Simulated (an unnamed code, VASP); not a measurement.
# AlGaAs2: VASP beside the unnamed code

```
Al Ga As
1.0
     2.00566    1.15797    6.54588
    -2.00566    1.15797    6.54588
     0.00000   -2.31594    6.54588
Al Ga As
1 1 2
Direct
  0.99976 0.99976 0.99976
  0.50013 0.50013 0.50013
  0.12484 0.12484 0.12484
  0.62527 0.62527 0.62527
```

The cell comes from a database or a generator and needn't be the stable form of this composition.

Alike in both runs: task single point; functional PBEsol; k mesh 6 × 6 × 6; occupations gaussian, width 0.1 eV; no spin polarisation.

|  | VASP | unnamed code |
| --- | --- | --- |
| version | VASP 6.6.1 | unnamed code |
| potentials or method | VASP PAW PBE potentials, release 64 (Al, Ga_d, As) | scalar-relativistic, plane waves, PAW |
| plane-wave cutoff (eV) | 520 | 420 |
| valence electrons in the cell | 26 | 46 |

```csv
,VASP,unnamed code,unnamed code less VASP
gap on the k mesh at the Fermi level (eV),0.82,0.81,-0.008
least direct gap on the mesh (eV),0.82,0.81,-0.008
pressure (GPa),0.1,-0.1,-0.20
largest component of the traceless stress (GPa),0.06,0.06,-0.001
rms of the force components (eV/Å),0.017,0.015,-0.0028
```

Atom by atom the forces differ by 0.003 eV/Å (rms over components). The functional is the same, so the differences come from potentials, cutoffs and numerics. The two sets of potentials don't hold the same shells in valence.

Caveats: the PAW data sets were made with another functional, which shifts forces and pressure a little (VASP). A k mesh can miss the band edges.

Cost of the runs:

|  | VASP | unnamed code |
| --- | --- | --- |
| wall time | not given | 6.3 s |
| run on | 1 core | 2 threads |
| processor | Intel Xeon Platinum 8488C (Sapphire Rapids) | Intel Xeon at 2.7 GHz |
| launch command | `mpirun -np 1 vasp_std > vasp.out` | `dft run input.yaml --threads 2 --pin off --max-ram 5120MiB --backend cpu --events-out ev --progress --plain --runs-dir out` |

Each time is that of a single run on a host shared with other jobs, which can slow it. A time includes anything else that the run computed. The unnamed code was a development build.
